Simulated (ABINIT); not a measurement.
Runs of ABINIT 10.8.3 (patched build) on PbO (Litharge). It takes space group P4/nmm (No. 129, tetragonal). The conventional cell has a = 3.990 Å, b = 3.990 Å, c = 5.010 Å, α = 90.00°, β = 90.00°, γ = 90.00°. Around Pb (site symmetry 4mm) lie 4 O at 2.33 Å. O (site symmetry -4m2) has 4 Pb at 2.33 Å as nearest neighbours. 

| task | level | potentials or basis | k mesh | cutoff (eV) | fine-grid cutoff | mesh quality | gap on the mesh (eV) | pressure (GPa) | largest force (eV/Å) |
| --- | --- | --- | --- | --- | --- | --- | --- | --- | --- |
| single point | PBE | JTH PAW PBE v2.0 | 6 × 6 × 5 | 626 | 1224.51 eV | not flagged | 1.16 | 2.9 | 0.02 |
| single point | PBE | JTH PAW PBE v2.0 | 3 × 3 × 2 | 626 | 1224.51 eV | coarse | 2.04 | 2.9 | (b) |
| single point | r2SCAN | JTH PAW PBE v2.0 | 3 × 3 × 2 | 762 | 1360.57 eV | coarse | 2.40 | -0.4 | (d) |
| single point | LDA | JTH PAW LDA v2.0 | 6 × 6 × 5 | 626 | 1224.51 eV | not flagged | 1.13 | -3.7 | 0.58 |
| single point | PBEsol | JTH PAW PBE v2.0 | 4 × 4 × 4 | 626 | 1224.51 eV | not flagged | (c) | -0.7 | 0.28 |
| single point | PBEsol | JTH PAW PBE v2.0 | 3 × 3 × 2 | 626 | 1224.51 eV | coarse | 1.93 | (a) | 0.23 |
| band structure | LDA | JTH PAW LDA v2.0 sp | 7 × 7 × 6 | 626 | 1224.51 eV | not flagged | 1.34 | -1.4 | 0.25 |
| band structure | PBE | JTH PAW PBE v2.0 sp | 7 × 7 × 6 | 626 | 1224.51 eV | not flagged | 1.37 | 5.1 | 0.31 |

Alike in all rows: no spin polarisation; cell as given; smearing fermi-dirac 0.05 eV.

Question: Estimate the missing entries.

Answer: (a) -0.8; (b) 0.06; (c) 1.11; (d) 0.26.

Caveats: some runs use coarse meshes; spin-orbit coupling is left out, which as a rule narrows the gap of such compounds by several tenths of an eV; an odd mesh through Γ misses points on the zone boundary, where band edges often lie (some runs); the PAW data sets were made with another functional, which shifts forces and pressure a little (some runs); this set keeps more shells in the core, which shifts pressures and gaps (some runs); the mesh misses the band edges, which the band path finds closer together (some runs).

A k mesh can miss the band edges, and the runs leave out spin-orbit coupling on Pb.

The runs don't all hold the same shells in valence.

Wall-clock times with 4 atoms in the input: PBEsol single point (2 runs), 67 s to 2.9 min each; PBE single point (2 runs), 67 s to 5.2 min each; r2SCAN single point, 3.4 min; LDA band structure, 3.5 min; PBE band structure, 4 min; LDA single point, 4 min. They ran on one thread of Intel Xeon at 2.7 GHz. Launch command: `abinit run.abi > log 2>&1`. Each time covers all that its run computed. The hosts were shared with other jobs, which can slow a run.
